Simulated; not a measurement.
Density of states of a TiAl2 cell (a random packing of atoms, relaxed), per eV and atom, broadened by Gaussian smearing of width 0.1 eV and averaged over bins of 0.3 eV, from 8 eV under the Fermi level at most up to where the solved bands end.

All numbers below come from DFT PBE, scalar-relativistic, plane waves, PAW.

Plane waves to 420 eV, a k mesh through Γ of 6×7×6 on the computed 9-atom cell and Gaussian smearing (0.10 eV); no spin polarisation.

```yaml
crystal:
  lattice:
    - [5.27132, -0.22986, -0.26557]
    - [-0.24470, 5.22446, -0.14201]
    - [-0.28106, -0.13650, 5.34231]
  atoms:
    - { symbol: Ti, position: [0.94533, 0.90965, 0.80966] }
    - { symbol: Ti, position: [0.41042, 0.02628, 0.59075] }
    - { symbol: Ti, position: [0.74167, 0.38441, 0.93929] }
    - { symbol: Al, position: [0.06287, 0.70694, 0.27898] }
    - { symbol: Al, position: [0.20363, 0.49172, 0.72232] }
    - { symbol: Al, position: [0.87184, 0.15882, 0.39038] }
    - { symbol: Al, position: [0.60822, 0.56174, 0.46285] }
    - { symbol: Al, position: [0.51507, 0.84209, 0.05916] }
    - { symbol: Al, position: [0.26636, 0.25217, 0.13210] }
```

```tsv
E − E_F (eV)	total	Ti 3d	Al 3p	Al 3s	Ti 4s
-7.90	0.146	0.004	0.066	0.057	0.015
-7.60	0.180	0.006	0.084	0.070	0.015
-7.30	0.222	0.009	0.105	0.085	0.016
-7.00	0.184	0.009	0.090	0.069	0.011
-6.70	0.221	0.013	0.110	0.077	0.014
-6.40	0.233	0.016	0.117	0.083	0.010
-6.10	0.174	0.014	0.089	0.059	0.008
-5.80	0.269	0.023	0.138	0.087	0.013
-5.50	0.236	0.022	0.119	0.074	0.014
-5.20	0.265	0.026	0.135	0.080	0.017
-4.90	0.215	0.025	0.110	0.063	0.012
-4.60	0.307	0.040	0.155	0.084	0.019
-4.30	0.268	0.034	0.140	0.069	0.017
-4.00	0.324	0.048	0.171	0.076	0.021
-3.70	0.364	0.054	0.202	0.071	0.027
-3.40	0.269	0.044	0.155	0.044	0.018
-3.10	0.392	0.074	0.235	0.051	0.023
-2.80	0.490	0.108	0.291	0.056	0.025
-2.50	0.470	0.113	0.272	0.050	0.023
-2.20	0.497	0.149	0.264	0.054	0.019
-1.90	0.523	0.190	0.253	0.052	0.017
-1.60	0.631	0.256	0.291	0.051	0.017
-1.30	0.738	0.363	0.288	0.046	0.021
-1.00	0.641	0.361	0.203	0.036	0.021
-0.70	0.785	0.480	0.213	0.039	0.023
-0.40	0.755	0.485	0.189	0.035	0.016
-0.10	0.738	0.508	0.155	0.032	0.013
0.20	0.687	0.494	0.127	0.028	0.010
0.50	0.596	0.435	0.103	0.030	0.007
0.80	0.687	0.497	0.115	0.040	0.011
1.10	0.702	0.508	0.112	0.043	0.014
1.40	0.861	0.632	0.129	0.052	0.015
```

The columns after the total are the largest Löwdin projections on the valence shells of the potentials, so they needn't add up, and the weight of a shell that a potential lacks goes to other orbitals. The cell has no gap on the mesh.

Cost: 2 runs of about 1.4 core-minutes in all (earlier runs that led there not counted), on Intel Xeon Platinum 8375C (Ice Lake) (shared hosts).